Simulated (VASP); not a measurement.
Runs of VASP 6.6.1 on YbB6. Symmetry: Pm-3m, No. 221, cubic system. Conventional cell: a = 4.144 Å, b = 4.144 Å, c = 4.144 Å, α = 90.00°, β = 90.00°, γ = 90.00°. Yb (site symmetry m-3m) has 24 B at 3.05 Å as nearest neighbours. Around B (site symmetry 4mm) lie 5 B at 1.72 Å. 

```tsv
level	further INCAR settings	pressure (GPa)	moment (μB)	largest force (eV/Å)
AM05	ALGO = Fast; EDIFF = 1e-06	-2.7	0.00	1.66
PBEsol	ALGO = Fast; EDIFF = 1e-06	-3.1	0.07	1.68
r2SCAN	ALGO = Normal; EDIFF = 1e-06	(b)	0.08	1.66
revPBE	ALGO = Fast; EDIFF = 1e-06	(c)	0.00	(a)
RPBE	ALGO = Fast; EDIFF = 1e-06	3.4	0.00	1.77
```

Alike in all rows: task band structure; potentials or basis VASP PAW PBE potentials, release 64 (Yb, B); spin collinear, ferromagnetic start; cell as given; k mesh 5 × 5 × 5; cutoff (eV) 520; smearing fermi-dirac 0.05 eV.

Question: Estimate the missing entries.

Answer: (a) 1.75; (b) -1.8; (c) 2.3.

Caveats: the PAW data sets were made with another functional, which shifts forces and pressure a little.

Runs at the PBE level aren't shown here.

Time and hardware: 5 timed runs behind this (inputs of 7 atoms) took 5.1 to 13 min of wall time each (median 5.4 min), on one MPI rank of AMD EPYC 9R45 (Zen 5). The hosts were shared, so the times are rough.
